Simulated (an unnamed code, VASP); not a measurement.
# HgSe in VASP and in the unnamed code

File INCAR:

```
SYSTEM = HgSe
  ALGO = Normal
  EDIFF = 1E-6
  ENCUT = 520
  GGA = PE
  ISIF = 2
  ISMEAR = -1
  LASPH = .TRUE.
  LCHARG = .FALSE.
  LREAL = .FALSE.
  LWAVE = .FALSE.
  NBANDS = 16
  NELM = 60
  PREC = Accurate
  SIGMA = 0.02
```

File KPOINTS:

```
k-points
0
G
  5 5 5
  0 0 0
```

Contents of POSCAR:

```
HgSe
1.0
    0.0000000000      3.0390000000      3.0390000000
    3.0390000000      0.0000000000      3.0390000000
    3.0390000000      3.0390000000      0.0000000000
Hg Se
1 1
Direct
    0.0000000000      0.0000000000      0.0000000000
    0.7500000000      0.7500000000      0.7500000000
```

Contents of input.yaml:

```yaml
crystal:
  lattice:
    - [0.0, 3.039, 3.039]
    - [3.039, 0.0, 3.039]
    - [3.039, 3.039, 0.0]
  atoms:
    - { symbol: Hg, position: [0.0, 0.0, 0.0] }
    - { symbol: Se, position: [0.75, 0.75, 0.75] }
kpoints:
  mp_grid: { grid: [5, 5, 5] }
scf:
  occupations: { method: fermi_dirac, width: 0.02 }
hamiltonian:
  xc: pbe
  pseudopotentials: { kind: all_electron, lapw: { basis_error: 0.002 } }
output:
  forces: true
  stress: true
  eigenvalues: true
```

Alike in both runs: task single point; functional PBE; k mesh 5 × 5 × 5; occupations fermi-dirac, width 0.02 eV; no spin polarisation.

```csv
,VASP,unnamed code
version,VASP 6.6.1,unnamed code
potentials or method,"VASP PAW PBE potentials, release 64 (Hg, Se)","all-electron LAPW, scalar-relativistic"
plane-wave cutoff (eV),520,see its input
```

The unnamed code gave:

* gap on the k mesh at the Fermi level (eV): none
* pressure (GPa): 4.9

Question: What did VASP give for the same quantities?

Answer: gap on the k mesh at the Fermi level (eV): none; pressure (GPa): 5.2.

A gap of «none» marks a metal or a gap that the smearing closes. The unnamed code ran all-electron here, so the differences hold the error of VASP's frozen core and of both bases.

Caveats: the k mesh is thin for a metal, which can move the energy by tens of meV per atom (unnamed code). Spin-orbit coupling is left out, which matters for the levels of Hg.

How long it took:

- unnamed code: 6 s of wall time on 1 thread of an AMD EPYC 7R13 (Zen 3), started by `dft run input.yaml --threads 1 --pin off --max-ram 2560MiB --backend cpu --events-out ev --progress --plain --runs-dir out`.

Each time is that of a single run on a shared host, so it is rough. A time includes anything else that the run computed. The unnamed code was a development build. These times show the scale of the cost.
